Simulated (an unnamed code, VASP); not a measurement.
This is a calculation of ZnS for the unnamed code.

File input.yaml:

```yaml
crystal:
  lattice:
    - [0.0, 2.702, 2.702]
    - [2.702, 0.0, 2.702]
    - [2.702, 2.702, 0.0]
  atoms:
    - { symbol: Zn, position: [0.75, 0.75, 0.75] }
    - { symbol: S, position: [0.0, 0.0, 0.0] }
hamiltonian:
  xc: pbe
  pseudopotentials: { kind: paw }
kpoints:
  mp_grid: { grid: [9, 9, 9] }
scf:
  occupations: { method: fermi_dirac, width: 0.05 }
output:
  forces: true
  stress: true
relax:
  f_tol: 0.01
  max_steps: 40
  cell: { stress_tol: 0.05 }
```

Potentials or basis: unnamed-code PAW.

The run is started by

```console
$ dft run input.yaml --threads 2 --pin off --max-ram 5632MiB --backend cpu --events-out ev --progress --plain --runs-dir out
```

Problem. Translate it to VASP 6.6.1. Potentials there: VASP PAW PBE potentials, release 54 (Zn, S).

Solution. As run (the cutoff follows the program's own potentials):

File INCAR:

```
SYSTEM = ZnS
PREC = Accurate ; ENCUT = 580
EDIFF = 1E-7 ; ISMEAR = -1
SIGMA = 0.05 ; LREAL = .False.
LASPH = .True. ; NELM = 60
ALGO = Fast ; ISIF = 3
LWAVE = .False. ; LCHARG = .False.
GGA = PE ; IBRION = 2
NSW = 40 ; EDIFFG = -0.01
```

Contents of KPOINTS:

```
Automatic mesh
0
Gamma
  9 9 9
  0 0 0
```

Contents of POSCAR:

```
ZnS
1.0
    0.0000000000      2.7020000000      2.7020000000
    2.7020000000      0.0000000000      2.7020000000
    2.7020000000      2.7020000000      0.0000000000
Zn S
1 1
Direct
    0.7500000000      0.7500000000      0.7500000000
    0.0000000000      0.0000000000      0.0000000000
```

Potentials or basis: VASP PAW PBE potentials, release 54 (Zn, S).

The run is started by

```bash
$ cat potpaw_PBE.54/Zn/POTCAR potpaw_PBE.54/S/POTCAR > POTCAR
$ mpirun -np 1 vasp_std > vasp.out
```

Both were run:

|  | VASP | unnamed code | unnamed code less VASP |
| --- | --- | --- | --- |
| relaxed volume (Å³/atom) | 20.20 | 20.16 | -0.045 |
| relaxed cell length with the largest relative difference (Å) | 3.852 | 3.849 | -0.0029 |
| energy change over the relaxation (meV/atom) | -3 | -2 | +0.4 |

Caveats: the plane-wave basis is chosen anew once the cell has moved, so the energies of steps on either side of that aren't comparable (unnamed code). PBE usually gives volumes a little too large and moduli too small. Zero-point motion and thermal expansion aren't in these numbers.

Cost of the runs:

- unnamed code: 4.1 s of wall time on 2 threads of an Arm Neoverse V1, started by `dft run input.yaml --threads 2 --pin off --max-ram 5632MiB --backend cpu --events-out ev --progress --plain --runs-dir out`.

Each run was timed once on a host shared with other jobs, which can slow it. The unnamed code's time covers its whole relaxation, of 4 steps. The unnamed code was a development build. These times show the scale of the cost.
